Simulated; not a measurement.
The following input was run with an electronic-structure code.

```yaml
crystal:
  lattice:
    - [4.7693621187, 0.0, 0.0]
    - [-2.3846810593, 4.1303887546, 0.0]
    - [0.0, 0.0, 7.9425411787]
  atoms:
    - { symbol: Sr, position: [0.0, 0.0, 0.0] }
    - { symbol: Mg, position: [0.3333333333, 0.6666666667, 0.6273892113] }
    - { symbol: Mg, position: [0.6666666667, 0.3333333333, 0.3726107887] }
    - { symbol: Sb, position: [0.3333333333, 0.6666666667, 0.2581044272] }
    - { symbol: Sb, position: [0.6666666667, 0.3333333333, 0.7418955728] }
basis:
  ecutwfc: 500
kpoints:
  mp_grid: { grid: [9, 9, 4] }
hamiltonian:
  xc: r2scan
scf:
  occupations: { method: gaussian, width: 0.02 }
output:
  forces: true
  stress: true
  eigenvalues: true
  write_density: true
  write_potential: true
  elf: true
  volumetric_format: npy
relax:
  adjacent_minimum: "off"
  f_tol: 0.01
  max_steps: 30
  cell: { stress_tol: 0.1, fix: [volume] }
```

Launched with
```bash
dft run input.yaml --threads 1 --pin off --max-ram 2560MiB --backend cpu --events-out ev --progress --plain --runs-dir out
```

Computed with DFT r2SCAN, scalar-relativistic, plane waves, PAW.

From the run's log, abridged:

```
Pseudopotentials: kind: paw
Pseudopotential: Sr, paw, valence charge 10, recommended cutoff 500 eV (meta_gga)
Pseudopotential: Mg, paw, valence charge 10, recommended cutoff 500 eV (meta_gga)
Pseudopotential: Sb, paw, valence charge 15, recommended cutoff 500 eV (meta_gga)
Functional definition: r2SCAN
Crystal: 5 atoms, lattice volume = 156.463 Å³
Basis set: ecut = 500 eV, 3971 PW (Γ), exchange–correlation on 144×144×240 points (64 copies of the dense FFT grid, shifted against one another)
Bands: 36, of which v1, the nominal top of the filled ones, is band 30 counted from 1 (29 counted from 0)
Symmetry: 12 space group operations
Space group: P-3m1 (ITA 164), of the structure as read, at distance tolerance 5.4e-5 Å
k-points: 43 of 324
Initial density: superposition of atomic densities (neutral atoms: chi_scale 0, normalization atom), corrected by the library's trained network
Initial wavefunctions: pseudopotential atomic-orbital guess
Functional: x = r2scan, c = r2scan; τ floored in thin density (d = 2e-4 eV/Å³)
SCF iter   1: F=—  HF=-20410.803210 eV  |F-HF|=—  |Δ(HF+E_count)|=         —  Δρ=4.81e-3  dr2=2.24e-2  dr2_τ=8.90e-3  ethr=1.77e-3  ⟨swp⟩=10.1  Hψ=8026  notcnv=0
SCF iter   2: F=—  HF=-20410.873103 eV  |F-HF|=—  |Δ(HF+E_count)|=   6.99e-2  Δρ=2.50e-3  dr2=9.17e-3  dr2_τ=2.47e-4  ethr=3.73e-5  ⟨swp⟩=3.4  Hψ=3601  notcnv=0  defer=60
SCF iter   3: F=—  HF=-20410.873832 eV  |F-HF|=—  |Δ(HF+E_count)|=   7.29e-4  Δρ=6.79e-4  dr2=1.23e-3  dr2_τ=4.04e-5  ethr=1.53e-5  ⟨swp⟩=2.5  Hψ=2835  notcnv=0  defer=60
SCF iter   4: F=—  HF=-20410.873967 eV  |F-HF|=—  |Δ(HF+E_count)|=   1.36e-4  Δρ=2.37e-4  dr2=1.25e-4  dr2_τ=4.44e-6  ethr=2.04e-6  ⟨swp⟩=2.9  Hψ=2627  notcnv=0  defer=60
SCF iter   5: F=—  HF=-20410.874009 eV  |F-HF|=—  |Δ(HF+E_count)|=   4.11e-5  Δρ=6.01e-5  dr2=1.11e-5  dr2_τ=4.95e-7  ethr=2.08e-7  ⟨swp⟩=2.1  Hψ=1905  notcnv=0  defer=60
SCF iter   6: F=—  HF=-20410.874058 eV  |F-HF|=—  |Δ(HF+E_count)|=   4.96e-5  Δρ=1.58e-5  dr2=5.86e-7  dr2_τ=3.61e-8  ethr=1.85e-8  ⟨swp⟩=3.0  Hψ=2694  notcnv=0  defer=60
SCF iter   7: F=-20410.874058 eV  HF=-20410.874058 eV  |F-HF|=1.01e-8  |Δ(HF+E_count)|=   2.37e-7  Δρ=4.88e-6  dr2=4.56e-8  dr2_τ=3.53e-9  ethr=1.67e-10  ⟨swp⟩=16.8  Hψ=13669  notcnv=0
SCF 1 converged in 7 iterations: F = -20410.874058 eV  dr2 = 4.56e-8
relax step   1: F+E_penalty+E_count = -20410.87405833 eV  Δ(F+E_penalty+E_count) = +0.000e0 eV  max|allowed force component| = 6.132e-2 eV/Å  Δτ_max = 0.0000 Å  P = -1.193 GPa  Ω = 156.463 Å³  fix = [volume]  reactions: volume -1.193 GPa (7 SCF iters, dr2 threshold 1.00e-7 eV, accepted)
Initial density: handed on by an earlier stage of this run
Initial wavefunctions: those handed on with the density
SCF iter   1: F=—  HF=-20410.867644 eV  |F-HF|=—  |Δ(HF+E_count)|=         —  Δρ=5.22e-4  dr2=2.61e-4  dr2_τ=9.59e-3  ethr=5.73e-7  ⟨swp⟩=3.0  Hψ=8533  notcnv=0
SCF iter   2: F=—  HF=-20410.874288 eV  |F-HF|=—  |Δ(HF+E_count)|=   6.64e-3  Δρ=4.59e-4  dr2=2.75e-4  dr2_τ=3.51e-6  ethr=4.35e-7  ⟨swp⟩=3.0  Hψ=3044  notcnv=0
SCF iter   3: F=—  HF=-20410.874270 eV  |F-HF|=—  |Δ(HF+E_count)|=   1.87e-5  Δρ=1.98e-4  dr2=4.93e-5  dr2_τ=6.10e-7  ethr=4.35e-7  ⟨swp⟩=1.9  Hψ=1622  notcnv=0
SCF iter   4: F=—  HF=-20410.874311 eV  |F-HF|=—  |Δ(HF+E_count)|=   4.13e-5  Δρ=2.10e-5  dr2=7.59e-7  dr2_τ=2.23e-8  ethr=8.22e-8  ⟨swp⟩=2.0  Hψ=2277  notcnv=0
SCF iter   5: F=-20410.874311 eV  HF=-20410.874311 eV  |F-HF|=2.69e-8  |Δ(HF+E_count)|=   3.28e-8  Δρ=6.14e-6  dr2=1.12e-7  dr2_τ=1.12e-9  ethr=3.92e-10  ⟨swp⟩=12.8  Hψ=13826  notcnv=0
SCF 2 converged in 5 iterations: F = -20410.874311 eV  dr2 = 1.12e-7
relax step   2: F+E_penalty+E_count = -20410.87431088 eV  Δ(F+E_penalty+E_count) = -2.526e-4 eV  max|allowed force component| = 5.183e-2 eV/Å  Δτ_max = 0.0180 Å  P = -1.111 GPa  Ω = 156.463 Å³  energy of the carried Pulay correction = +8.996e-18 eV  fix = [volume]  reactions: volume -1.111 GPa (5 SCF iters, dr2 threshold 2.35e-7 eV, accepted)
SCF iter   1: F=—  HF=-20410.873505 eV  |F-HF|=—  |Δ(HF+E_count)|=         —  Δρ=2.33e-4  dr2=4.85e-5  dr2_τ=1.84e-3  ethr=8.88e-8  ⟨swp⟩=3.0  Hψ=7428  notcnv=0
SCF iter   2: F=—  HF=-20410.874722 eV  |F-HF|=—  |Δ(HF+E_count)|=   1.22e-3  Δρ=2.03e-4  dr2=5.01e-5  dr2_τ=6.32e-7  ethr=8.08e-8  ⟨swp⟩=3.0  Hψ=2773  notcnv=0
SCF iter   3: F=—  HF=-20410.874720 eV  |F-HF|=—  |Δ(HF+E_count)|=   2.59e-6  Δρ=7.96e-5  dr2=7.35e-6  dr2_τ=1.15e-7  ethr=8.08e-8  ⟨swp⟩=2.0  Hψ=1633  notcnv=0
SCF iter   4: F=-20410.874720 eV  HF=-20410.874720 eV  |F-HF|=9.36e-9  |Δ(HF+E_count)|=   3.16e-8  Δρ=5.21e-6  dr2=5.43e-8  dr2_τ=1.93e-9  ethr=2.80e-10  ⟨swp⟩=11.7  Hψ=13821  notcnv=0
SCF 3 converged in 4 iterations: F = -20410.874720 eV  dr2 = 5.43e-8
relax step   3: F+E_penalty+E_count = -20410.87471966 eV  Δ(F+E_penalty+E_count) = -4.088e-4 eV  max|allowed force component| = 3.680e-4 eV/Å  Δτ_max = 0.0079 Å  P = -1.146 GPa  Ω = 156.463 Å³  energy of the carried Pulay correction = +4.498e-18 eV  fix = [volume]  reactions: volume -1.146 GPa (4 SCF iters, dr2 threshold 1.68e-7 eV, accepted)
Initial wavefunctions: pseudopotential atomic-orbital guess (no wavefunctions were taken with the density)
SCF iter   1: F=—  HF=-20410.874674 eV  |F-HF|=—  |Δ(HF+E_count)|=         —  Δρ=6.01e-6  dr2=6.61e-8  dr2_τ=3.50e-9  ethr=1.58e-6  ⟨swp⟩=3.0  Hψ=12335  notcnv=0
SCF iter   2: F=—  HF=-20410.874721 eV  |F-HF|=—  |Δ(HF+E_count)|=   4.68e-5  Δρ=3.45e-6  dr2=2.65e-8  dr2_τ=1.53e-9  ethr=1.10e-10  ⟨swp⟩=4.1  Hψ=4455  notcnv=0
SCF iter   3: F=—  HF=-20410.874721 eV  |F-HF|=—  |Δ(HF+E_count)|=   6.88e-9  Δρ=1.39e-6  dr2=6.25e-9  dr2_τ=1.57e-10  ethr=4.42e-11  ⟨swp⟩=3.0  Hψ=2710  notcnv=0
SCF iter   4: F=—  HF=-20410.874721 eV  |F-HF|=—  |Δ(HF+E_count)|=   1.35e-9  Δρ=5.55e-7  dr2=7.49e-10  dr2_τ=1.10e-10  ethr=1.04e-11  ⟨swp⟩=2.0  Hψ=1875  notcnv=0
SCF iter   5: F=-20410.874721 eV  HF=-20410.874721 eV  |F-HF|=2.18e-11  |Δ(HF+E_count)|=  8.00e-11  Δρ=2.37e-7  dr2=7.26e-11  dr2_τ=6.26e-12  ethr=1.00e-12  ⟨swp⟩=8.3  Hψ=9027  notcnv=0
SCF 4 converged in 5 iterations: F = -20410.874721 eV  dr2 = 7.26e-11
SCF converged after 5 iterations
Free energy (F): -20410.874721 eV
Harris-Foulkes:  -20410.874721 eV  (|F-HF|=2.18e-11)
Internal energy: -20410.874721 eV  (E = F + TS)
E sigma→0 (E₀):  -20410.874721 eV
Fermi energy:    7.058281 eV
--- Per-component energies (eV) ---
  E_band       = -1266.761091
  E_kinetic    = 808.555824
  E_local      = -7814.911104  (includes V_loc(G=0)·N_el)
  E_nonlocal   = 1120.839492
  E_hartree    = 3100.837323
  E_xc         = -472.133659
  E_vxc        = -460.800360  (∫ρ·V_xc dr)
  E_paw        = -12516.302393  (= ΣΔE_a)
  E_vpaw       = -1150.198938  (= ΣTr[D̂ρ^β])
  E_aug_tail   = -0.000005  (compensation charges beyond the density's cutoff)
  E_vtau       = 28.079716  (kinetic-family band-sum trace: ∫τ·v_τ [+ j·A + Jᵃ·Aᵃ] dr)
  E_ewald      = -4638.573820
  E_core_change = 0.813621  (= ΣΔE_core)
  E_smearing   =  0.000000  (= −TS)
--- Forces (eV/Å), atoms counted from 1 ---
  atom   1  Sr     0.00000000     0.00000000     0.00000000
  atom   2  Mg     0.00000000     0.00000000     0.00032780
  atom   3  Mg     0.00000000     0.00000000    -0.00032780
  atom   4  Sb     0.00000000     0.00000000    -0.00001081
  atom   5  Sb     0.00000000     0.00000000     0.00001081
--- Stress (GPa, compression-positive) ---
       -1.148550       0.000000       0.000000
        0.000000      -1.148550       0.000000
        0.000000       0.000000      -1.141617
  P = ⅓ Tr σ = -1.1462 GPa (-11.462 kbar)
--- Band table (eV; the first three rows and the last of 43) ---
  k-point 0: bands = ["-72.4703", "-72.4698", "-37.5714", "-37.5684", "-37.5684", "-37.5679", "-37.5651", "-37.5651", "-30.3603", "-21.9385", "-21.9385", "-21.9381", "-21.9381", "-21.9314", "-21.9312", "-21.9177", "-21.9177", "-21.9173", "-21.9173", "-11.7658", "-11.7215", "-11.7215", "-3.2445", "-2.3271", "2.6279", "5.4189", "5.4189", "6.3244", "6.3521", "6.3521", "8.4032", "8.5480", "9.2264", "9.6818", "9.6818", "10.0983"]
  k-point 1: bands = ["-72.4703", "-72.4698", "-37.5714", "-37.5684", "-37.5684", "-37.5679", "-37.5651", "-37.5651", "-30.3603", "-21.9387", "-21.9387", "-21.9379", "-21.9379", "-21.9314", "-21.9312", "-21.9177", "-21.9177", "-21.9174", "-21.9174", "-11.7659", "-11.7215", "-11.7215", "-3.1509", "-2.4738", "2.9947", "5.4411", "5.5224", "5.5224", "6.1671", "6.1671", "8.4197", "9.0692", "9.5922", "9.5922", "9.7617", "10.3280"]
  k-point 2: bands = ["-72.4703", "-72.4698", "-37.5714", "-37.5684", "-37.5684", "-37.5679", "-37.5651", "-37.5651", "-30.3603", "-21.9388", "-21.9388", "-21.9378", "-21.9378", "-21.9314", "-21.9312", "-21.9177", "-21.9177", "-21.9174", "-21.9174", "-11.7661", "-11.7215", "-11.7215", "-2.9911", "-2.6838", "3.6723", "4.4517", "5.7843", "5.7843", "5.8314", "5.8314", "8.4637", "9.1169", "9.4754", "9.4754", "10.9074", "11.0783"]
  k-point 42: bands = ["-72.4701", "-72.4701", "-37.5709", "-37.5709", "-37.5689", "-37.5656", "-37.5656", "-37.5647", "-30.3579", "-21.9384", "-21.9383", "-21.9383", "-21.9370", "-21.9303", "-21.9303", "-21.9174", "-21.9173", "-21.9173", "-21.9171", "-11.7668", "-11.7668", "-11.7434", "-2.1909", "-2.1909", "2.9914", "2.9914", "3.8210", "4.1509", "5.1895", "5.1895", "8.9093", "8.9093", "10.1860", "10.5906", "11.4348", "11.4348"]
--- Relaxed structure (3 steps of the walk, 3 accepted, 1 SCFs on fresh bases) ---
  F+E_penalty+E_count = -20410.87472078 eV   max|allowed force component| = 3.278e-4 eV/Å   (the final SCF, on the basis selected at the relaxed cell)
  cell:  # Å, volume = 156.4627 Å³
    - [4.76601120, 0.0, 0.0]
    - [-2.38300560, 4.12748677, 0.0]
    - [0.0, 0.0, 7.95371369]
  atoms:
    - { symbol: Sr, position: [0.0, 0.0, 0.0] }
    - { symbol: Mg, position: [0.33333333, 0.66666666, 0.62713772] }
    - { symbol: Mg, position: [0.66666666, 0.33333333, 0.37286227] }
    - { symbol: Sb, position: [0.33333333, 0.66666666, 0.25938165] }
    - { symbol: Sb, position: [0.66666666, 0.33333333, 0.74061834] }
```

The relaxation met its thresholds.

The run took 81 s on 1 thread of Intel(R) Xeon(R) Platinum 8488C (Sapphire Rapids) (shared host), peak memory 0.95 GiB.